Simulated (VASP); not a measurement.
# TiSi (Cmmm) in VASP: further runs

The runs below take TiSi through single point, with PBE.

Program: VASP 6.6.1. These are calculated values, not measurements. Logs are shortened: lines on timing, memory, paths and dates and some standing lists are left out, and cuts for length are marked.

### 1 The structure

Symmetry: Cmmm, No. 65, orthorhombic system. Conventional cell: a = 3.632 Å, b = 4.235 Å, c = 3.804 Å, α = 90.00°, β = 90.00°, γ = 90.00°. Around Ti (site symmetry mmm) lie 8 Si at 2.63 to 2.85 Å and 4 Ti at 2.79 Å. Si (site symmetry mmm) is surrounded by 8 Ti at 2.63 to 2.85 Å and 4 Si at 2.79 Å.

The cell comes from a database or a generator and needn't be the stable form of this composition.

### 2 Single point, PBE

INCAR reads:

```
ADDGRID = F ; ALGO = Normal
EDIFF = 1E-6 ; ENCUT = 460
GGA = PE ; ISIF = 2
ISMEAR = -1 ; LASPH = T
LCHARG = F ; LREAL = F
LWAVE = F ; NELM = 100
PREC = Normal ; SIGMA = 0.15
```

KPOINTS reads:

```
k-points
0
Gamma
  12 12 9
```

POSCAR reads:

```
TiSi
1.0
    1.8161780000     -2.1176240000      0.0000000000
    1.8161780000      2.1176240000      0.0000000000
    0.0000000000      0.0000000000      3.8039340000
Ti Si
1 1
Direct
    0.5000000000      0.5000000000      0.0000000000
    0.0000000000      0.0000000000      0.5000000000
```

Potentials or basis: VASP PAW PBE potentials, release 64 (Ti_sv, Si).

Launch:

```console
> cat potpaw_PBE.64/Ti_sv/POTCAR potpaw_PBE.64/Si/POTCAR > POTCAR
> mpirun -np 1 vasp_std > vasp.out
```

OUTCAR:

```text
EDIFF = 1E-6
   ENCUT = 460
   GGA = PE
   ISIF = 2
   ISMEAR = -1
   LASPH = T
   LREAL = F
   NELM = 100
   PREC = Normal

 Found    215 irreducible k-points:

 Following reciprocal coordinates:
            Coordinates               Weight
  0.000000  0.000000  0.000000      1.000000
  0.083333 -0.000000  0.000000      4.000000
  0.166667 -0.000000  0.000000      4.000000
  0.250000 -0.000000  0.000000      4.000000
  0.333333 -0.000000  0.000000      4.000000
  0.416667  0.000000  0.000000      4.000000
   k-points           NKPTS =    215   k-points in BZ     NKDIM =    215   number of bands    NBANDS=     12
   number of dos      NEDOS =    301   number of ions     NIONS =      2
   total plane-waves  NPLWV =   5120
   dimension x,y,z NGX =    16 NGY =   16 NGZ =   20
   dimension x,y,z NGXF=    32 NGYF=   32 NGZF=   40
   ions per type =               1   1
   NGX,Y,Z   is equivalent  to a cutoff of   9.53,  9.53,  8.74 a.u.
   NGXF,Y,Z  is equivalent  to a cutoff of  19.07, 19.07, 17.48 a.u.
 SYSTEM =  unknown system
   PREC   = normal    normal or accurate (medium, high low for compatibility)
   ISTART =      0    job   : 0-new  1-cont  2-samecut
   ICHARG =      2    charge: 1-file 2-atom 10-const
   ISPIN  =      1    spin polarized calculation?
   LNONCOLLINEAR =      F non collinear calculations
   LSORBIT =      F    spin-orbit coupling
   LASPH  =      T    aspherical Exc in radial PAW
   ENCUT  =  460.0 eV  33.81 Ry    5.81 a.u.   4.88  4.88  6.65*2*pi/ulx,y,z
   NELM   =    100;   NELMIN=  2; NELMDL= -5     # of ELM steps
   EDIFF  = 0.1E-05   stopping-criterion for ELM
   LREAL  =      F    real-space projection
[... 7 lines left out ...]
   TEBEG  =    0.0;   TEEND  =   0.0 temperature during run
   PSTRESS=    0.0 pullay stress
   NELECT =      16.0000    total number of electrons
   NUPDOWN=      -1.0000    fix difference up-down
   EMIN   =  10.00;   EMAX   =-10.00  energy-range for DOS
   EFERMI =   0.00;   METHOD = LEGACY
   ISMEAR =    -1;   SIGMA  =   0.15  broadening in eV -4-tet -1-fermi 0-gaus
   EFERMI_NEDOS =   21; number of points for ismear=-14 and -15
   IALGO  =     38    algorithm
   IMIX   =      4    mixing-type and parameters
     AMIX     =   0.40;   BMIX     =  1.00
     AMIX_MAG =   1.60;   BMIX_MAG =  1.00
  volume/ion in A,a.u.               =      14.63        98.73
  Fermi-wavevector in a.u.,A,eV,Ry     =   1.338725  2.529824 24.384157  1.792185
  Thomas-Fermi vector in A             =   2.467173
   LORBIT       =      0    0 simple, 1 ext, 2 COOP (PROOUT), +10 PAW based schemes
   GGA     = PE    functional components
   LHFCALC =     F    Hartree Fock is set to
   AEXX    =    0.0000 exact exchange contribution
   IVDW    =     0    specifies the selected vdW correction
   LEPSILON=     F    determine dielectric tensor
   LRPA    =     F    only Hartree local field effects (RPA)
 non-spin polarized calculation
  energy-cutoff  :      460.00
  volume of cell :       29.26
 maximum number of plane-waves:       672
   NGX =  9   NGY =  9   NGZ = 13

 number of electron      16.0000015 magnetization

 Free energy of the ion-electron system (eV)
  ---------------------------------------------------
  ext. energy  EPLUGINS =         0.00000000
  ---------------------------------------------------
  free energy    TOTEN  =       -14.36321697 eV

  energy without entropy =      -14.26990860  energy(sigma->0) =      -14.31656279

 E-fermi :  10.1228     XC(G=0): -11.7311

 val. band max:       10.1146438738   @ k =  -0.4167   0.2500   0.2222
 cond. band min:      10.1252910868   @ k =  -0.4167   0.3333   0.1111
 fundamental gap:      0.0106472131
 Fermi energy:        10.1227613451

 k-point     1 :       0.0000    0.0000    0.0000
  band No.  band energies     occupation
      1     -46.5806      2.00000
      2     -22.9857      2.00000
      3     -22.5792      2.00000
      4     -22.4728      2.00000
      5      -1.5997      2.00000
      6       7.7269      2.00000
      7       8.4473      1.99997
      8       8.9934      1.99893
      9      11.7843      0.00003
     10      12.4604      0.00000
     11      13.0293      0.00000
     12      15.2898      0.00000

 k-point     2 :       0.0833   -0.0000    0.0000
  band No.  band energies     occupation
      1     -46.5759      2.00000
      2     -22.9810      2.00000
      3     -22.5992      2.00000
      4     -22.4883      2.00000
      5      -1.4602      2.00000
      6       7.8369      2.00000
      7       8.3510      1.99999
      8       8.9904      1.99895
      9      11.9126      0.00001
     10      12.4862      0.00000
     11      12.8624      0.00000
     12      14.4792      0.00000

 k-point     3 :       0.1667   -0.0000    0.0000
  band No.  band energies     occupation
      1     -46.5633      2.00000
      2     -22.9680      2.00000
      3     -22.6808      2.00000
      4     -22.5031      2.00000
      5      -1.0469      2.00000
      6       8.0918      2.00000
      7       8.1074      2.00000
      8       8.8375      1.99962
      9      12.1803      0.00000
     10      12.5125      0.00000
     11      12.6514      0.00000
     12      13.0656      0.00000

 k-point     4 :       0.2500   -0.0000    0.0000
  band No.  band energies     occupation
      1     -46.5459      2.00000
      2     -22.9503      2.00000
      3     -22.8117      2.00000
      4     -22.5018      2.00000
      5      -0.3738      2.00000
      6       7.7491      2.00000
      7       7.8074      2.00000
      8       8.7171      1.99983
      9      12.1610      0.00000
     10      12.3248      0.00000
     11      12.5133      0.00000
     12      13.1647      0.00000

 k-point     5 :       0.3333   -0.0000    0.0000
  band No.  band energies     occupation
      1     -46.5285      2.00000
      2     -22.9455      2.00000
      3     -22.9325      2.00000
      4     -22.4952      2.00000
      5       0.5358      2.00000
      6       6.3578      2.00000
      7       7.5328      2.00000
      8       9.0155      1.99876
      9      11.8767      0.00002
     10      12.3927      0.00000
     11      12.9534      0.00000
     12      13.9276      0.00000

 k-point     6 :       0.4167    0.0000    0.0000
  band No.  band energies     occupation
      1     -46.5157      2.00000
      2     -23.0431      2.00000
      3     -22.9194      2.00000
      4     -22.4894      2.00000
      5       1.6307      2.00000
      6       4.8177      2.00000
      7       7.3436      2.00000
      8       9.2244      1.99500
      9      11.7920      0.00003
     10      12.4377      0.00000
     11      13.7364      0.00000
     12      14.8011      0.00000

 [... further k-points ...]
[... 5 lines left out ...]
  --------------------------------------------------------------------------------------
  -------------------------------------------------------------------------------------
  Total        0.0516754     -0.0336141      0.0164731      0.0000000      0.0000000      0.0000000
  in kB        2.8295918     -1.8406103      0.9020186      0.0000000      0.0000000      0.0000000
  external PRESSURE =       0.6303334 kB  Pullay stress =       0.0000000 kB

 VOLUME and BASIS-vectors are now :
 -----------------------------------------------------------------------------
  energy-cutoff  :      460.00
  volume of cell :       29.26
      direct lattice vectors                 reciprocal lattice vectors
     1.816178000 -2.117624000  0.000000000     0.275303412 -0.236113682  0.000000000
     1.816178000  2.117624000  0.000000000     0.275303412  0.236113682  0.000000000
     0.000000000  0.000000000  3.803934000     0.000000000  0.000000000  0.262885739

 POSITION                                       TOTAL-FORCE (eV/Angst)
 -----------------------------------------------------------------------------------
      1.81618      0.00000      0.00000         0.000000      0.000000      0.000000
      0.00000      0.00000      1.90197         0.000000      0.000000      0.000000
 -----------------------------------------------------------------------------------
    total drift:                                0.000000     -0.000000     -0.000000

  FREE ENERGIE OF THE ION-ELECTRON SYSTEM (eV)
  ---------------------------------------------------
  free  energy   TOTEN  =       -14.3632169671 eV

  energy  without entropy=      -14.2699086039  energy(sigma->0) =      -14.31656279
```

Run time: 9.8 s. Hardware: 1 thread of Intel Xeon 6975P-C (Granite Rapids), shared host; peak memory 0.17 GiB.

The run converged, but some of its settings lie outside the range that counts as converged, so its numbers aren't taken as properties of the crystal.

Results:

```yaml
Free_energy: -14.3632 eV
Pressure: 0.1 GPa
Band_gap_on_the_k_mesh: none (metal or under the smearing width)
```

### 3 Single point, PBE

INCAR is that of step 2.

KPOINTS is that of step 2.

POSCAR reads:

```
TiSi
1.0
    1.8161780000     -2.1176240000      0.0000000000
    1.8161780000      2.1176240000      0.0000000000
    0.0000000000      0.0000000000      3.8039340000
Ti Si
1 1
Direct
    0.4834930000      0.4984350000      0.0139910000
   -0.0019200000      0.0131110000      0.5008130000
```

Potentials or basis: VASP PAW PBE potentials, release 64 (Ti_sv, Si).

Launch:

```console
> cat potpaw_PBE.64/Ti_sv/POTCAR potpaw_PBE.64/Si/POTCAR > POTCAR
> mpirun -np 1 vasp_std > vasp.out
```

OUTCAR:

```text
EDIFF = 1E-6
   ENCUT = 460
   GGA = PE
   ISIF = 2
   ISMEAR = -1
   LASPH = T
   LREAL = F
   NELM = 100
   PREC = Normal

 Found    650 irreducible k-points:

 Following reciprocal coordinates:
            Coordinates               Weight
  0.000000  0.000000  0.000000      1.000000
  0.083333 -0.000000  0.000000      2.000000
 -0.000000  0.083333  0.000000      2.000000
  0.166667 -0.000000  0.000000      2.000000
 -0.000000  0.166667  0.000000      2.000000
  0.250000 -0.000000  0.000000      2.000000
   k-points           NKPTS =    650   k-points in BZ     NKDIM =    650   number of bands    NBANDS=     12
   number of dos      NEDOS =    301   number of ions     NIONS =      2
   total plane-waves  NPLWV =   5120
   dimension x,y,z NGX =    16 NGY =   16 NGZ =   20
   dimension x,y,z NGXF=    32 NGYF=   32 NGZF=   40
   ions per type =               1   1
   NGX,Y,Z   is equivalent  to a cutoff of   9.53,  9.53,  8.74 a.u.
   NGXF,Y,Z  is equivalent  to a cutoff of  19.07, 19.07, 17.48 a.u.
 SYSTEM =  unknown system
   PREC   = normal    normal or accurate (medium, high low for compatibility)
   ISTART =      0    job   : 0-new  1-cont  2-samecut
   ICHARG =      2    charge: 1-file 2-atom 10-const
   ISPIN  =      1    spin polarized calculation?
   LNONCOLLINEAR =      F non collinear calculations
   LSORBIT =      F    spin-orbit coupling
[... 60 lines left out ...]
      1     -46.5803      2.00000
      2     -22.9856      2.00000
      3     -22.5799      2.00000
      4     -22.4732      2.00000
      5      -1.5986      2.00000
      6       7.6924      2.00000
      7       8.4807      1.99996
      8       8.9871      1.99895
      9      11.7765      0.00003
     10      12.4572      0.00000
     11      13.0256      0.00000
     12      15.2953      0.00000
[... 61 lines left out ...]
 k-point     6 :       0.2500   -0.0000    0.0000
  band No.  band energies     occupation
      1     -46.5456      2.00000
      2     -22.9501      2.00000
      3     -22.8125      2.00000
      4     -22.5023      2.00000
      5      -0.3732      2.00000
      6       7.6761      2.00000
      7       7.8770      2.00000
      8       8.7124      1.99983
      9      12.1452      0.00000
     10      12.3223      0.00000
     11      12.4971      0.00000
     12      13.1966      0.00000

 [... further k-points ...]
[... 5 lines left out ...]
  --------------------------------------------------------------------------------------
  -------------------------------------------------------------------------------------
  Total        0.1203365     -0.0163203      0.1056662     -0.0006862     -0.0001375     -0.0770238
  in kB        6.5892792     -0.8936536      5.7859730     -0.0375717     -0.0075308     -4.2176010
  external PRESSURE =       3.8271995 kB  Pullay stress =       0.0000000 kB

 VOLUME and BASIS-vectors are now :
 -----------------------------------------------------------------------------
  energy-cutoff  :      460.00
  volume of cell :       29.26
      direct lattice vectors                 reciprocal lattice vectors
     1.816178000 -2.117624000  0.000000000     0.275303412 -0.236113682  0.000000000
     1.816178000  2.117624000  0.000000000     0.275303412  0.236113682  0.000000000
     0.000000000  0.000000000  3.803934000     0.000000000  0.000000000  0.262885739

 POSITION                                       TOTAL-FORCE (eV/Angst)
 -----------------------------------------------------------------------------------
      1.78336      0.03164      0.05322         0.331774      0.000152     -0.414638
      1.83650     -2.08579      1.90506        -0.331774     -0.000152      0.414638
 -----------------------------------------------------------------------------------
    total drift:                                0.000003     -0.000055     -0.000203

  FREE ENERGIE OF THE ION-ELECTRON SYSTEM (eV)
  ---------------------------------------------------
  free  energy   TOTEN  =       -14.3441396232 eV

  energy  without entropy=      -14.2513990990  energy(sigma->0) =      -14.29776936
```

It took 28 s on 1 thread of Intel Xeon 6975P-C (Granite Rapids), shared host; peak memory 0.3 GiB.

These settings aren't checked as converged: the numbers below hold their error.

What came out:

```yaml
Free_energy: -14.3441 eV
Pressure: 0.4 GPa
Largest_force: 0.531 eV/Å
Band_gap_on_the_k_mesh: none (metal or under the smearing width)
```

### 4 Single point, PBE

INCAR reads:

```
ADDGRID = F ; ALGO = Normal
EDIFF = 1E-6 ; ENCUT = 460
GGA = PE ; ISIF = 2
ISMEAR = -1 ; LASPH = T
LCHARG = F ; LREAL = Auto
LWAVE = F ; NELM = 100
PREC = Accurate ; SIGMA = 0.15
```

KPOINTS is that of step 3.

POSCAR reads:

```
TiSi
1.0
    1.8161780000     -2.1176240000      0.0000000000
    1.8161780000      2.1176240000      0.0000000000
    0.0000000000      0.0000000000      3.8039340000
Ti Si
1 1
Direct
    0.5000000000      0.5000000000      0.0000000000
    0.0000000000      0.0000000000      0.5000000000
```

Launch:

```console
> cat potpaw_PBE.64/Ti_sv/POTCAR potpaw_PBE.64/Si/POTCAR > POTCAR
> mpirun -np 1 vasp_std > vasp.out
```

Wall time 34 s (1 thread of Intel Xeon 6975P-C (Granite Rapids), shared host); peak memory 0.16 GiB.

These settings aren't checked as converged: the numbers below hold their error.

What came out:

* Free energy: -14.3637 eV
* Pressure: 0.1 GPa
* Band gap on the k mesh: none (metal or under the smearing width)

### 5 The reference run

An earlier run on the cell as given: functional PBEsol; potentials or basis VASP PAW PBE potentials, release 64 (Ti_sv, Si); cutoff 520 eV; k mesh 10 × 10 × 7; occupations fermi-dirac, width 0.05 eV; no spin polarisation.

* Pressure: -4.3 GPa
* Band gap on the k mesh: none (metal or under the smearing width)
